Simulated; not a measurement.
Write the native input for the program that does the following.

```yaml
Task: band structure
Functional: PBEsol
Potentials_or_basis: all-electron PAW datasets made for the crystal
Cutoff: 320 eV (chosen from the basis error)
k_mesh: 9 × 9 × 5
Occupations: fermi-dirac, width 0.05 eV
Spin: no spin polarisation
```

TiSeS:

```
Se Ti S
1.0
     3.48827    0.00000    0.00000
    -1.74413    3.02093    0.00000
     0.00000    0.00000    6.18189
Se Ti S
1 1 1
Direct
  0.66667 0.33333 0.24321
  0.33333 0.66667 0.98598
  0.00000 0.00000 0.77081
```

The cell comes from a database or a generator and needn't be the stable form of this composition.

The input as run:

input.yaml

```yaml
crystal:
  lattice:
    - [3.4882679803, 0.0, 0.0]
    - [-1.7441339901, 3.0209286861, 0.0]
    - [0.0, 0.0, 6.18189375]
  atoms:
    - { symbol: Se, position: [0.6666666667, 0.3333333333, 0.24321068] }
    - { symbol: Ti, position: [0.3333333333, 0.6666666667, 0.9859768] }
    - { symbol: S, position: [0.0, 0.0, 0.77081351] }
kpoints:
  mp_grid: { grid: [9, 9, 5] }
  band_path:
    path:
      - [0.0, 0.0, 0.0]
      - [0.5, 0.0, 0.0]
      - [0.3333333333, 0.3333333333, 0.0]
      - [0.0, 0.0, 0.0]
      - [0.0, 0.0, 0.5]
      - [0.5, 0.0, 0.5]
      - [0.3333333333, 0.3333333333, 0.5]
      - [0.0, 0.0, 0.5]
    npoints: 12
scf:
  occupations: { method: fermi_dirac, width: 0.05 }
hamiltonian:
  xc: pbesol
  pseudopotentials: { kind: all_electron, datasets: crystal }
output:
  forces: true
  stress: true
  eigenvalues: true
```

Potentials or basis: all-electron PAW datasets made for the crystal.

Launch:

```bash
$ dft run input.yaml --threads 2 --pin off --max-ram 8192MiB --backend cpu --events-out ev --progress --plain --runs-dir out
```

It gave:

The pressure is -2.8 GPa and the largest force is 0.153 eV/Å. The band gap along the path is none (metal or under the smearing width).

Caveat: this functional lacks dispersion, which binds the layers, so the pressure and a relaxed spacing across them are unreliable.

Wall time 55 s on 2 threads of Arm Neoverse N1, with other jobs on the host, peak memory 0.77 GiB.
